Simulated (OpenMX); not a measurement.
# C (Fd-3m) in OpenMX: notebook, part 2 of 2

OpenMX 3.8.5. Earlier steps stand in the parts before.

**3. Single point, LDA, 5.67 Å³/atom**

File C.dat:

```
System.CurrrentDirectory             ./
System.Name                          C
DATA.PATH                            ./DFT_DATA13
level.of.stdout                      1
level.of.fileout                     0
Species.Number                       1
<Definition.of.Atomic.Species
  C   C6.0-s2p2d1            C_CA13
Definition.of.Atomic.Species>

Atoms.Number                         2
Atoms.SpeciesAndCoordinates.Unit     FRAC
<Atoms.SpeciesAndCoordinates
    1  C     0.7500000000    0.7500000000    0.7500000000   2.000  2.000
    2  C     0.5000000000    0.5000000000    0.5000000000   2.000  2.000
Atoms.SpeciesAndCoordinates>

Atoms.UnitVectors.Unit               Ang
<Atoms.UnitVectors
     0.0000000000    1.7833700000    1.7833700000
     1.7833700000    0.0000000000    1.7833700000
     1.7833700000    1.7833700000    0.0000000000
Atoms.UnitVectors>

scf.XcType                           LDA
scf.SpinPolarization                 off
scf.ElectronicTemperature            580.226
scf.energycutoff                     300.0
scf.maxIter                          100
scf.EigenvalueSolver                 band
scf.Kgrid                            13 13 13
scf.Mixing.Type                      rmm-diisk
scf.Init.Mixing.Weight               0.05
scf.Min.Mixing.Weight                0.001
scf.Max.Mixing.Weight                0.3
scf.Mixing.History                   25
scf.Mixing.StartPulay                8
scf.criterion                        1.0e-8
MD.Type                              nomd
```

Potentials or basis: OpenMX 2013 LDA set, C6.0-s2p2d1, fixed grid of 21 × 21 × 21 points.

Launch:

```sh
> openmx C.dat -nt 1 > C.std
```

C.out:

```text
Required cutoff energy (Ryd) for 3D-grids = 300.0000
      Used cutoff energy (Ryd) for 3D-grids = 287.4213, 287.4213, 287.4213
  Num. of grids of a-, b-, and c-axes = 21, 21, 21

  Num.Grid1.    21
  Num.Grid2.    21
  Num.Grid3.    21

  Cell_Volume =     76.551000798577 (Bohr^3)
  GridVol     =      0.008265954087 (Bohr^3)
  Cell vectors (bohr) of the grid cell (gtv)
    gtv_a =  0.000000000000,  0.160480030298,  0.160480030298
    gtv_b =  0.160480030298,  0.000000000000,  0.160480030298
    gtv_c =  0.160480030298,  0.160480030298,  0.000000000000
    |gtv_a| =  0.226953035337
    |gtv_b| =  0.226953035337
    |gtv_c| =  0.226953035337

***********************************************************

***********************************************************
                  SCF history at MD= 1
***********************************************************

   SCF=   1  NormRD=  1.000000000000  Uele= -3.146068220111
   SCF=   2  NormRD=  1.065293721074  Uele= -3.157225439737
   SCF=   3  NormRD=  1.038278788346  Uele= -3.161906316194
   SCF=   4  NormRD=  0.701990331277  Uele= -3.219499357851
   SCF=   5  NormRD=  0.476788925225  Uele= -3.254261605448
   SCF=   6  NormRD=  0.325138037639  Uele= -3.275222916804
   SCF=   7  NormRD=  0.222503818820  Uele= -3.287834555914
   SCF=   8  NormRD=  0.152735093608  Uele= -3.295392911259
   SCF=   9  NormRD=  0.006803651722  Uele= -3.308056718146
   SCF=  10  NormRD=  0.000101538173  Uele= -3.306073483473
   SCF=  11  NormRD=  0.000022637689  Uele= -3.306044591912
   SCF=  12  NormRD=  0.000006752421  Uele= -3.306049968471
   SCF=  13  NormRD=  0.000001619284  Uele= -3.306051455714
   SCF=  14  NormRD=  0.000000316405  Uele= -3.306051910025
   SCF=  15  NormRD=  0.000000004997  Uele= -3.306052018612
   SCF=  16  NormRD=  0.000000000439  Uele= -3.306052020202

***********************************************************
        Total energy (Hartree) at MD = 1
***********************************************************

  Uele.         -3.306052020202

  Ukin.          8.277320949782
  UH0.        -345.089165272386
  UH1.           0.029033677464
  Una.          -5.725285041209
  Unl.          -1.007665854378
  Uxc0.         -1.948261518589
  Uxc1.         -1.948261518589
  Ucore.       335.743420137556
  Uhub.          0.000000000000
  Ucs.           0.000000000000
  Uzs.           0.000000000000
  Uzo.           0.000000000000
  Uef.           0.000000000000
  UvdW           0.000000000000
  Utot.        -11.668864440349

  Note:
[... 19 lines left out ...]
  (see also PRB 72, 045121(2005) for the energy contributions)

  Chemical potential (Hartree)       0.000000000000

***********************************************************
           Eigenvalues (Hartree) of SCF KS-eq.
***********************************************************

   Chemical Potential (Hatree) =   0.00000000000000
   Number of States            =   8.00000000000000
   Eigenvalues
              Up-spin           Down-spin

   kloop=0
   k1=  -0.46154 k2=  -0.46154 k3=  -0.46154

    1   -0.67149120240936  -0.67149120240936
    2   -0.55997683400274  -0.55997683400274
    3   -0.18648708587935  -0.18648708587935
    4   -0.18648678964508  -0.18648678964508
    5    0.23298023053043   0.23298023053043
    6    0.23298055903001   0.23298055903001
    7    0.25112208956260   0.25112208956260
    8    0.56335154766370   0.56335154766370
    9    0.78408239542108   0.78408239542108
   10    0.98825922913959   0.98825922913959
   [... 16 higher levels ...]

   kloop=1
   k1=  -0.46154 k2=  -0.46154 k3=  -0.38461

    1   -0.68363851420791  -0.68363851420791
    2   -0.53391091774199  -0.53391091774199
    3   -0.20138555096279  -0.20138555096279
    4   -0.20015547246600  -0.20015547246600
    5    0.21789970999737   0.21789970999737
    6    0.25747313803183   0.25747313803183
    7    0.27042090228753   0.27042090228753
    8    0.53987345110967   0.53987345110967
    9    0.76193755855210   0.76193755855210
   10    0.91881408625464   0.91881408625464
   [... 16 higher levels ...]

   [... 1096 further k-points ...]

   kloop=1098
   k1=   0.00000 k2=  -0.00000 k3=   0.00000

    1   -0.87319735594735  -0.87319735594735
    2   -0.08638997808061  -0.08638997808061
    3   -0.08638997594358  -0.08638997594358
    4   -0.08638996234822  -0.08638996234822
    5    0.12370007190270   0.12370007190270
    6    0.12370007356747   0.12370007356747
    7    0.12370008120246   0.12370008120246
    8    0.43433163762700   0.43433163762700
    9    0.91674215994766   0.91674215994766
   10    0.91674216412322   0.91674216412322
   [... 16 higher levels ...]

***********************************************************
                   Mulliken populations
***********************************************************

  Total spin moment (muB)   0.000000000

                    Up spin      Down spin     Sum           Diff
      1    C      1.999999461  1.999999461   3.999998922   0.000000000
      2    C      2.000000539  2.000000539   4.000001078   0.000000000

 Sum of MulP: up   =     4.00000 down          =     4.00000
              total=     8.00000 ideal(neutral)=     8.00000

  Decomposed Mulliken populations

    1    C          Up spin      Down spin     Sum           Diff
            multiple
  s           0    0.523009472  0.523009472   1.046018944   0.000000000
   sum over m      0.523009472  0.523009472   1.046018944   0.000000000
  s           1   -0.006020903 -0.006020903  -0.012041807   0.000000000
   sum over m     -0.006020903 -0.006020903  -0.012041807   0.000000000
   sum over m+mul  0.516988569  0.516988569   1.033977138   0.000000000
  px          0    0.473132621  0.473132621   0.946265243   0.000000000
  py          0    0.473132509  0.473132509   0.946265018   0.000000000
  pz          0    0.473132494  0.473132494   0.946264987   0.000000000
   sum over m      1.419397624  1.419397624   2.838795247   0.000000000
  px          1   -0.002331010 -0.002331010  -0.004662020   0.000000000
  py          1   -0.002330939 -0.002330939  -0.004661877   0.000000000
  pz          1   -0.002330938 -0.002330938  -0.004661876   0.000000000
   sum over m     -0.006992887 -0.006992887  -0.013985774   0.000000000
   sum over m+mul  1.412404737  1.412404737   2.824809474   0.000000000
  d3z^2-r^2   0    0.009942535  0.009942535   0.019885069   0.000000000
  dx^2-y^2    0    0.009942550  0.009942550   0.019885101   0.000000000
  dxy         0    0.016907016  0.016907016   0.033814033   0.000000000
  dxz         0    0.016907018  0.016907018   0.033814036   0.000000000
  dyz         0    0.016907036  0.016907036   0.033814072   0.000000000
   sum over m      0.070606155  0.070606155   0.141212311   0.000000000
   sum over m+mul  0.070606155  0.070606155   0.141212311   0.000000000

    2    C          Up spin      Down spin     Sum           Diff
            multiple
  s           0    0.523023913  0.523023913   1.046047827   0.000000000
   sum over m      0.523023913  0.523023913   1.046047827   0.000000000
  s           1   -0.006026702 -0.006026702  -0.012053404   0.000000000
   sum over m     -0.006026702 -0.006026702  -0.012053404   0.000000000
   sum over m+mul  0.516997211  0.516997211   1.033994423   0.000000000
  px          0    0.473135401  0.473135401   0.946270802   0.000000000
  py          0    0.473135289  0.473135289   0.946270578   0.000000000
  pz          0    0.473135273  0.473135273   0.946270546   0.000000000
   sum over m      1.419405963  1.419405963   2.838811927   0.000000000
  px          1   -0.002336264 -0.002336264  -0.004672529   0.000000000
  py          1   -0.002336193 -0.002336193  -0.004672386   0.000000000
  pz          1   -0.002336193 -0.002336193  -0.004672386   0.000000000
   sum over m     -0.007008651 -0.007008651  -0.014017301   0.000000000
   sum over m+mul  1.412397313  1.412397313   2.824794625   0.000000000
  d3z^2-r^2   0    0.009939909  0.009939909   0.019879818   0.000000000
  dx^2-y^2    0    0.009939925  0.009939925   0.019879849   0.000000000
  dxy         0    0.016908720  0.016908720   0.033817440   0.000000000
  dxz         0    0.016908722  0.016908722   0.033817443   0.000000000
  dyz         0    0.016908740  0.016908740   0.033817479   0.000000000
   sum over m      0.070606015  0.070606015   0.141212030   0.000000000
   sum over m+mul  0.070606015  0.070606015   0.141212030   0.000000000

***********************************************************
       xyz-coordinates (Ang) and forces (Hartree/Bohr)
***********************************************************

<coordinates.forces
  2
    1     C     2.67505   2.67505   2.67505  -0.000000107689 -0.000000020353 -0.000000031213
    2     C     1.78337   1.78337   1.78337   0.000000107470  0.000000020349  0.000000031157
coordinates.forces>

***********************************************************
       Fractional coordinates of the final structure
***********************************************************

     1      C     0.75000000000000   0.75000000000000   0.75000000000000
     2      C     0.50000000000000   0.50000000000000   0.50000000000000
```

Results:

```
Free energy            : -317.5260 eV
Band gap on the k mesh : 4.27 eV, indirect (least direct gap 5.72 eV)
```

Caveat: an odd mesh through Γ misses points on the zone boundary, where band edges often lie; the basis of atomic orbitals isn't converged, which shifts pressures, moduli and gaps.

**4. Single point, LDA, 5.56 Å³/atom (volume scaled by 0.98)**

C.dat, as its differences from that of step 3:

```diff
@@ -19,5 +19,5 @@
 <Atoms.UnitVectors
-     0.0000000000    1.7833700000    1.7833700000
-     1.7833700000    0.0000000000    1.7833700000
-     1.7833700000    1.7833700000    0.0000000000
+     0.0000000000    1.7714007132    1.7714007132
+     1.7714007132    0.0000000000    1.7714007132
+     1.7714007132    1.7714007132    0.0000000000
 Atoms.UnitVectors>
@@ -27,3 +27,2 @@
 scf.ElectronicTemperature            580.226
-scf.energycutoff                     300.0
 scf.maxIter                          100
@@ -39 +38,3 @@
 MD.Type                              nomd
+scf.Ngrid                            21 21 21
+scf.energycutoff                     300.0
```

Launch:

```sh
> openmx C.dat -nt 1 > C.std
```

The run converged. Its results:

```
Free energy            : -317.5337 eV
Band gap on the k mesh : 4.33 eV, indirect (least direct gap 5.79 eV)
```

Caveat: an odd mesh through Γ misses points on the zone boundary, where band edges often lie; the basis of atomic orbitals isn't converged, which shifts pressures, moduli and gaps.

**5. Single point, LDA, 5.79 Å³/atom (volume scaled by 1.02)**

C.dat, as its differences from that of step 4:

```diff
@@ -19,5 +19,5 @@
 <Atoms.UnitVectors
-     0.0000000000    1.7714007132    1.7714007132
-     1.7714007132    0.0000000000    1.7714007132
-     1.7714007132    1.7714007132    0.0000000000
+     0.0000000000    1.7951807415    1.7951807415
+     1.7951807415    0.0000000000    1.7951807415
+     1.7951807415    1.7951807415    0.0000000000
 Atoms.UnitVectors>
```

Launch:

```sh
> openmx C.dat -nt 1 > C.std
```

It converged, with:

- Free energy: -317.5058 eV
- Band gap on the k mesh: 4.20 eV, indirect (least direct gap 5.65 eV)

Caveat: an odd mesh through Γ misses points on the zone boundary, where band edges often lie; the basis of atomic orbitals isn't converged, which shifts pressures, moduli and gaps.

**6. Single point, LDA, 5.44 Å³/atom (volume scaled by 0.96)**

C.dat, as its differences from that of step 5:

```diff
@@ -19,5 +19,5 @@
 <Atoms.UnitVectors
-     0.0000000000    1.7951807415    1.7951807415
-     1.7951807415    0.0000000000    1.7951807415
-     1.7951807415    1.7951807415    0.0000000000
+     0.0000000000    1.7592674508    1.7592674508
+     1.7592674508    0.0000000000    1.7592674508
+     1.7592674508    1.7592674508    0.0000000000
 Atoms.UnitVectors>
```

Potentials or basis: OpenMX 2013 LDA set, C6.0-s2p2d1, fixed grid of 21 × 21 × 21 points.

Launch:

```sh
> openmx C.dat -nt 1 > C.std
```

Results (log left out):

- Free energy: -317.5276 eV
- Band gap on the k mesh: 4.39 eV, indirect (least direct gap 5.85 eV)

Caveat: an odd mesh through Γ misses points on the zone boundary, where band edges often lie; the basis of atomic orbitals isn't converged, which shifts pressures, moduli and gaps.

**7. Single point, LDA, 5.90 Å³/atom (volume scaled by 1.04)**

C.dat, as its differences from that of step 6:

```diff
@@ -19,5 +19,5 @@
 <Atoms.UnitVectors
-     0.0000000000    1.7592674508    1.7592674508
-     1.7592674508    0.0000000000    1.7592674508
-     1.7592674508    1.7592674508    0.0000000000
+     0.0000000000    1.8068380860    1.8068380860
+     1.8068380860    0.0000000000    1.8068380860
+     1.8068380860    1.8068380860    0.0000000000
 Atoms.UnitVectors>
```

Launch:

```sh
> openmx C.dat -nt 1 > C.std
```

The run converged. Its results:

- Free energy: -317.4743 eV
- Band gap on the k mesh: 4.14 eV, indirect (least direct gap 5.59 eV)

Caveat: an odd mesh through Γ misses points on the zone boundary, where band edges often lie; the basis of atomic orbitals isn't converged, which shifts pressures, moduli and gaps.

**8. Single point, LDA, 5.33 Å³/atom (volume scaled by 0.94)**

C.dat, as its differences from that of step 7:

```diff
@@ -19,5 +19,5 @@
 <Atoms.UnitVectors
-     0.0000000000    1.8068380860    1.8068380860
-     1.8068380860    0.0000000000    1.8068380860
-     1.8068380860    1.8068380860    0.0000000000
+     0.0000000000    1.7469644787    1.7469644787
+     1.7469644787    0.0000000000    1.7469644787
+     1.7469644787    1.7469644787    0.0000000000
 Atoms.UnitVectors>
```

Launch:

```sh
> openmx C.dat -nt 1 > C.std
```

Results (log left out):

| Property | Result |
| --- | --- |
| Free energy | -317.5062 eV |
| Band gap on the k mesh | 4.45 eV, indirect (least direct gap 5.92 eV) |

Caveat: an odd mesh through Γ misses points on the zone boundary, where band edges often lie; the basis of atomic orbitals isn't converged, which shifts pressures, moduli and gaps.

**9. Single point, LDA, 6.01 Å³/atom (volume scaled by 1.06)**

C.dat, as its differences from that of step 8:

```diff
@@ -19,5 +19,5 @@
 <Atoms.UnitVectors
-     0.0000000000    1.7469644787    1.7469644787
-     1.7469644787    0.0000000000    1.7469644787
-     1.7469644787    1.7469644787    0.0000000000
+     0.0000000000    1.8183469191    1.8183469191
+     1.8183469191    0.0000000000    1.8183469191
+     1.8183469191    1.8183469191    0.0000000000
 Atoms.UnitVectors>
```

Potentials or basis: OpenMX 2013 LDA set, C6.0-s2p2d1, fixed grid of 21 × 21 × 21 points.

Launch:

```sh
> openmx C.dat -nt 1 > C.std
```

Hardware: 1 thread of Arm Neoverse V1, shared host.

It converged, with:

```yaml
Free_energy: -317.4328 eV
Band_gap_on_the_k_mesh: 4.09 eV, indirect (least direct gap 5.53 eV)
```

Caveat: an odd mesh through Γ misses points on the zone boundary, where band edges often lie; the basis of atomic orbitals isn't converged, which shifts pressures, moduli and gaps.

**10. Equation of state, LDA**

This step only gathers the single runs of the series.

It converged, with:

* Equilibrium volume: 5.55 Å³/atom
* Bulk modulus: 481 GPa
* Pressure derivative of the bulk modulus: 4.1

Energy against volume, from the lowest point:
```csv
volume (Å³/atom),energy (meV/atom)
5.332,13.75
5.445,3.06
5.558,0.00
5.672,3.86
5.785,13.98
5.899,29.69
6.012,50.43
```

Caveat: volumes in these bases differ from converged ones by about 1 %, for some elements by several; the basis of atomic orbitals isn't converged, which shifts pressures, moduli and gaps.

**11. Against experiment**

Step 10. Measured bulk modulus of C: 442 GPa (quoted in “Equation of state of cubic boron nitride at high pressures and temperatures”, 2007, arxiv:cond-mat/0702656). This calculation gives 481 GPa (+8.8 %). 3 values of this kind are on record (442 to 444.8 GPa); this one was drawn at random among those near their median, those with a stated uncertainty first. The fit is for a static lattice scaled at fixed shape and fixed fractional positions.
